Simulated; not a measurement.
The system is Mn3Si.

```
Mn Si
1.0
     0.00000    2.86100    2.86100
     2.86100    0.00000    2.86100
     2.86100    2.86100    0.00000
Mn Si
3 1
Cartesian
  4.2915 4.2915 4.2915
  1.4305 1.4305 1.4305
  2.8610 2.8610 2.8610
  0.0000 0.0000 0.0000
```

* Program: an electronic-structure code
* Task: single point
* Functional: PBE
* Potentials or basis: all-electron LAPW, scalar-relativistic
* Cutoff: 305 eV (chosen from the basis error)
* Basis error allowed: 0.001 eV/atom
* k mesh: 8 × 8 × 8
* Occupations: fermi-dirac, width 0.05 eV
* Spin: collinear spin, ferromagnetic start
* Starting moments: [4.0, 4.0, 4.0, 0.0] μB

On this cell: pressure -8.1 GPa; largest force zero by symmetry; net moment 1.01 μB per cell; site moments Mn -0.86, +2.67; Si +0.04 μB; band gap on the k mesh none (metal or under the smearing width).

The same run follows on a disturbed copy (atoms moved at random, drawn with an rms of 0.05 Å):

```
Mn Si
1.0
     0.00000    2.86100    2.86100
     2.86100    0.00000    2.86100
     2.86100    2.86100    0.00000
Mn Si
3 1
Cartesian
  4.3320 4.2528 4.3399
  1.4057 1.4756 1.4636
  2.8052 2.9087 2.8210
  -0.0313 -0.0319 0.0154
```

Question: What changes?

Answer: The energy (extrapolated to zero smearing) moves by +26.2 meV/atom; pressure -7.3 GPa; largest force 1.194 eV/Å; net moment 1.01 μB per cell; site moments Mn -0.81, -0.82, +2.57; Si +0.04 μB; band gap on the k mesh none (metal or under the smearing width).

Forces in eV/Å, atoms in the order of the input:
```
Mn  -0.863  0.663 -0.492
Mn   0.201 -0.666 -0.186
Mn   0.431 -0.395  0.580
Si   0.232  0.398  0.098
```

Stress tensor (GPa, compression positive):
```
-7.39 -0.04  0.68
-0.04 -7.05 -0.43
 0.68 -0.43 -7.41
```

Caveats: the starting moments weren't kept.

Time and hardware: of two timed runs behind this (PBE single point; inputs of 4 atoms), the shorter took 15 s of wall time and the longer 3.2 min, on 4 threads of Intel Xeon Platinum 8488C (Sapphire Rapids). Launch command: `dft run input.yaml --threads 4 --pin off --max-ram 12288MiB --backend cpu --events-out ev --progress --plain --runs-dir out`. The hosts were shared, and the program was a development build.
